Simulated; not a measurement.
The cell is the one relaxed in the Materials Project (mp-600), not relaxed further here; entries there can be hypothetical.

YbAs: DFT, r2SCAN, all-electron LAPW, scalar-relativistic.

```yaml
crystal:
  lattice:
    - [0.0, 2.985104, 2.985104]
    - [2.985104, 0.0, 2.985104]
    - [2.985104, 2.985104, 0.0]
  atoms:
    - { symbol: Yb, position: [0.5, 0.5, 0.5] }
    - { symbol: As, position: [0.0, 0.0, 0.0] }
kpoints:
  mp_grid: { grid: [11, 11, 11] }
  band_path:
    path:
      - [0.0, 0.0, 0.0]
      - [0.5, 0.0, 0.5]
      - [0.625, 0.25, 0.625]
      - [0.375, 0.375, 0.75]
      - [0.0, 0.0, 0.0]
      - [0.5, 0.5, 0.5]
      - [0.5, 0.25, 0.75]
      - [0.5, 0.0, 0.5]
    npoints: 8
scf:
  occupations: { method: fermi_dirac, width: 0.05 }
hamiltonian:
  xc: r2scan
  pseudopotentials: { kind: all_electron, lapw: { basis_error: 0.001 } }
output:
  forces: true
  stress: true
  eigenvalues: true
  populations: true
  dos: { projected: true, de: 0.2, e_range: [-14, 8] }
```

Output:

```
Yb: projections on atomic orbitals take those of the free atom 1s2 2s2 2p6 3s2 3p6 3d10 4s2 4p6 4d10 4f14 5s2 5p6 5d0 6s2, of charge +0.00 (hamiltonian.pseudopotentials.projection_atoms)
As: projections on atomic orbitals take those of the free atom 1s2 2s2 2p6 3s2 3p6 3d10 4s2 4p3, of charge +0.00 (hamiltonian.pseudopotentials.projection_atoms)
LAPW: plane waves up to 7.962 Å⁻¹, error target 1.0e-3 eV per atom; small_component_spin mean_spin; As in spheres of 1.342 Å, 23 of its electrons in bands, Dirac shells []; Yb in spheres of 1.643 Å, 34 of its electrons in bands, Dirac shells []
Engine: dft
Pseudopotentials: kind: all_electron
Pseudopotential: Yb, LAPW, valence charge 34, Koelling and Harmon's equation, gaussian nucleus
Pseudopotential: As, LAPW, valence charge 23, Koelling and Harmon's equation, gaussian nucleus
Functional definition: r2SCAN
  parameter k0 = 0.174
  parameter k1 = 0.065
  parameter a1 = 4.9479
  exchange = r2scan_x(k0 = k0, k1 = k1, a1 = a1)
  correlation = r2scan_c
Crystal: 2 atoms, lattice volume = 53.200 Å³
Basis set: ecut = 241.5214807598782 eV, 459 PW (Γ), exchange–correlation at level 3
Bands: 35, of which v1, the nominal top of the filled ones, is band 29 counted from 1 (28 counted from 0)
Symmetry: 48 space group operations
Space group: Fm-3m (ITA 225), of the structure as read, at distance tolerance 3.8e-5 Å
k-points: 56 of 1331
Non-local potential: Yb, projectors of the file, none
Non-local potential: As, projectors of the file, none
Initial density: superposition of atomic densities (chi_scale 0.1, normalization cell)
Initial wavefunctions: plane waves of lowest kinetic energy (no species holds an atomic orbital)
Functional: x = r2scan, c = r2scan; τ floored in thin density (d = 2e-4 eV/Å³)
iter 1 solved again at ethr=8.90e-3 eV; its pass at ethr=1.00e-1 eV (dr2=5.07e0 eV) is discarded
SCF iter   1: F=—  HF=-444123.976330 eV  |F-HF|=—  |Δ(HF+E_count)|=         —  Δρ=6.50e-2  dr2=5.08e0  dr2_τ=6.67e1  ethr=8.90e-3  ⟨swp⟩=2.0  Hψ=12098  notcnv=0
preconditioner: auto → LDOS  [metal: Δε(μ)=0.015 eV  Ē_g=10.798 eV  σ=0.050 eV  W_gap=0.08  n_scr=14 (ndim 8)  ℏωp=26.5 eV  f_vac=0.029  D(μ)=18.70/eV (n_scr^D=458)  β→1.0]
iter 2 solved again at ethr=1.71e-4 eV; its pass at ethr=8.90e-3 eV (dr2=9.77e-2 eV) is discarded
SCF iter   2: F=—  HF=-444121.390466 eV  |F-HF|=—  |Δ(HF+E_count)|=    2.59e0  Δρ=1.32e-2  dr2=9.78e-2  dr2_τ=1.65e2  ethr=1.71e-4  ⟨swp⟩=2.0  Hψ=10024  notcnv=0
SCF iter   3: F=—  HF=-444120.875273 eV  |F-HF|=—  |Δ(HF+E_count)|=   5.15e-1  Δρ=1.59e-2  dr2=2.80e-1  dr2_τ=1.38e0  ethr=1.71e-4  ⟨swp⟩=3.0  Hψ=6679  notcnv=0
SCF iter   4: F=—  HF=-444120.748923 eV  |F-HF|=—  |Δ(HF+E_count)|=         —  Δρ=2.59e-3  dr2=3.53e-3  dr2_τ=7.92e-2  ethr=1.71e-4  ⟨swp⟩=2.0  Hψ=6027  notcnv=0
the basis was enlarged: its passes take 7.1 MiB over the memory plan, 1 of 1 planned eigensolver slots
SCF iter   5: F=—  HF=-444120.750567 eV  |F-HF|=—  |Δ(HF+E_count)|=   1.64e-3  Δρ=1.25e-3  dr2=7.82e-4  dr2_τ=5.43e-3  ethr=6.20e-6  ⟨swp⟩=3.0  Hψ=6020  notcnv=0
SCF iter   6: F=—  HF=-444120.752124 eV  |F-HF|=—  |Δ(HF+E_count)|=   1.56e-3  Δρ=6.42e-4  dr2=4.32e-4  dr2_τ=3.93e-3  ethr=1.37e-6  ⟨swp⟩=3.0  Hψ=6379  notcnv=0
SCF iter   7: F=—  HF=-444120.751907 eV  |F-HF|=—  |Δ(HF+E_count)|=   2.17e-4  Δρ=1.00e-4  dr2=6.53e-6  dr2_τ=1.21e-3  ethr=7.59e-7  ⟨swp⟩=2.0  Hψ=5851  notcnv=0
SCF iter   8: F=—  HF=-444120.751921 eV  |F-HF|=—  |Δ(HF+E_count)|=   1.42e-5  Δρ=1.62e-4  dr2=3.15e-5  dr2_τ=2.73e-4  ethr=1.14e-8  ⟨swp⟩=3.0  Hψ=6098  notcnv=0
SCF iter   9: F=—  HF=-444120.751953 eV  |F-HF|=—  |Δ(HF+E_count)|=   3.18e-5  Δρ=3.15e-4  dr2=1.22e-4  dr2_τ=1.16e-3  ethr=1.14e-8  ⟨swp⟩=3.0  Hψ=6139  notcnv=0  recentre
SCF iter  10: F=—  HF=-444120.751912 eV  |F-HF|=—  |Δ(HF+E_count)|=   4.07e-5  Δρ=5.66e-6  dr2=1.28e-8  dr2_τ=7.65e-9  ethr=1.14e-8  ⟨swp⟩=2.9  Hψ=5948  notcnv=0
SCF iter  11: F=-444120.751912 eV  HF=-444120.751912 eV  |F-HF|=1.75e-9  |Δ(HF+E_count)|=   3.66e-7  Δρ=1.22e-6  dr2=5.08e-10  dr2_τ=9.42e-9  ethr=2.24e-11  ⟨swp⟩=3.0  Hψ=6488  notcnv=0
SCF 1 converged in 11 iterations: F = -444120.751912 eV  dr2 = 5.08e-10
NSCF: frozen V_eff on 57 k-points
SCF converged after 11 iterations
Free energy (F): -444120.751912 eV
Harris-Foulkes:  -444120.751912 eV  (|F-HF|=1.75e-9)
Internal energy: -444120.717468 eV  (E = F + TS)
E sigma→0 (E₀):  -444120.734690 eV
Entropy (-TS):   -0.034444 eV (-17.222 meV/atom)
Fermi energy:    11.156010 eV
--- Per-component energies (eV) ---
  E_band       = -2941.310987
  E_kinetic    = 485904.174642
  E_xc         = -10338.260137
  E_electrostatic = -919686.631973  (all electrons and nuclei)
  E_smearing   = -0.034444  (= −TS)
  E_closure    = 0.000000  (closes the sum)
  Σ components = -444120.751912   (vs F -444120.751912, Δ=0.00e0)
  Basis errors (estimates in eV, not in F): energy 3.1e-4 per atom: plane waves 2.8e-4 (2.1e-4 summed), levels above the bands 1.5e-84, relativity 1.0e-6, radial functions 3.3e-5, core shells 1.7e-7; eigenvalues (radial functions only) 1.6e-6; not estimated: angular momenta, meshes, grids; target (lapw.basis_error) 1.0e-3; muffin-tin radii As 1.342 Å, Yb 1.643 Å
--- Forces (eV/Å), atoms counted from 1 ---
  atom   1  Yb    -0.00000000    -0.00000000    -0.00000000
  atom   2  As    -0.00000000     0.00000000    -0.00000000
  max |Σ_I F_I| component: 4.61e-30 eV/Å
--- Stress (GPa, compression-positive) ---
       -5.255534      -0.000000       0.000000
       -0.000000      -5.255534      -0.000000
        0.000000      -0.000000      -5.255534
  P = ⅓ Tr σ = -5.2555 GPa (-52.555 kbar)
--- Band table (eV; the first three rows and the last of 56) ---
  k-point 0: bands = ["-177.6463", "-167.5543", "-167.5543", "-167.5020", "-167.5020", "-167.5020", "-119.1533", "-119.1533", "-119.1533", "-41.5959", "-23.5282", "-23.5282", "-23.5171", "-23.5171", "-23.5171", "-13.1433", "-13.1433", "-13.1433", "0.5102", "10.5166", "10.5166", "10.5166", "10.8063", "10.8063", "10.8063", "10.8212", "12.4420", "12.4420", "12.4420", "14.5237", "14.5237", "14.5237", "15.1640", "15.3496", "15.3496"]
  k-point 1: bands = ["-177.6463", "-167.5543", "-167.5543", "-167.5020", "-167.5020", "-167.5020", "-119.1533", "-119.1533", "-119.1533", "-41.5957", "-23.5282", "-23.5282", "-23.5171", "-23.5170", "-23.5170", "-13.1519", "-13.1438", "-13.1438", "0.5906", "10.4227", "10.5099", "10.5099", "10.8022", "10.8022", "10.8064", "10.8227", "11.8179", "12.1510", "12.1510", "14.6302", "14.6960", "14.6960", "15.7526", "15.7526", "15.8374"]
  k-point 2: bands = ["-177.6463", "-167.5543", "-167.5543", "-167.5020", "-167.5020", "-167.5020", "-119.1533", "-119.1533", "-119.1533", "-41.5952", "-23.5283", "-23.5283", "-23.5170", "-23.5169", "-23.5169", "-13.1751", "-13.1453", "-13.1453", "0.8175", "9.9130", "10.4849", "10.4849", "10.7919", "10.7919", "10.8068", "10.8261", "11.1013", "11.6126", "11.6126", "14.7182", "15.0940", "15.0940", "16.7290", "16.7290", "17.1825"]
  k-point 55: bands = ["-177.6463", "-167.5543", "-167.5543", "-167.5020", "-167.5020", "-167.5020", "-119.1533", "-119.1533", "-119.1533", "-41.5927", "-23.5283", "-23.5278", "-23.5168", "-23.5166", "-23.5161", "-13.2067", "-13.2035", "-13.1765", "1.6869", "9.1939", "9.3796", "9.8075", "10.7753", "10.7810", "10.7915", "10.7972", "10.8037", "10.8669", "10.8935", "15.2711", "16.1055", "16.2816", "17.9430", "18.0083", "20.4331"]
--- Löwdin populations: 2 sites ---
  site symbol       q [e]
     0     Yb     69.7327
     1     As     33.2255
  spilling = 0.000406 (of n_electrons = 103.000000)
```

populations.tsv:

```
# site	symbol	l	j	q
# orbitals = lowdin
# n_electrons = 103.000000
# spilling = 0.000406
# projection_atom_Yb: 1s2 2s2 2p6 3s2 3p6 3d10 4s2 4p6 4d10 4f14 5s2 5p6 5d0 6s2
# projection_atom_As: 1s2 2s2 2p6 3s2 3p6 3d10 4s2 4p3
0	Yb	0_1S	-	2.000000
0	Yb	0_2S	-	1.999981
0	Yb	0_3S	-	1.999758
0	Yb	0_4S	-	1.997626
0	Yb	0_5S	-	1.957859
0	Yb	0_6S	-	0.395447
0	Yb	1_2P	-	5.999999
0	Yb	1_3P	-	5.999987
0	Yb	1_4P	-	5.999898
0	Yb	1_5P	-	5.985121
0	Yb	2_3D	-	9.999994
0	Yb	2_4D	-	9.999899
0	Yb	2_5D	-	1.836485
0	Yb	3_4F	-	13.560692
1	As	0_1S	-	1.999982
1	As	0_2S	-	1.999138
1	As	0_3S	-	1.981562
1	As	0_4S	-	1.452829
1	As	1_2P	-	5.999987
1	As	1_3P	-	5.996861
1	As	1_4P	-	3.797591
1	As	2_3D	-	9.997507
```

Where the f shell is localised, expect the real compound to differ from this run without U.

The run behind this (2 atoms in its input) took 41 s of wall time on one thread (processor not recorded). The program was a development build.
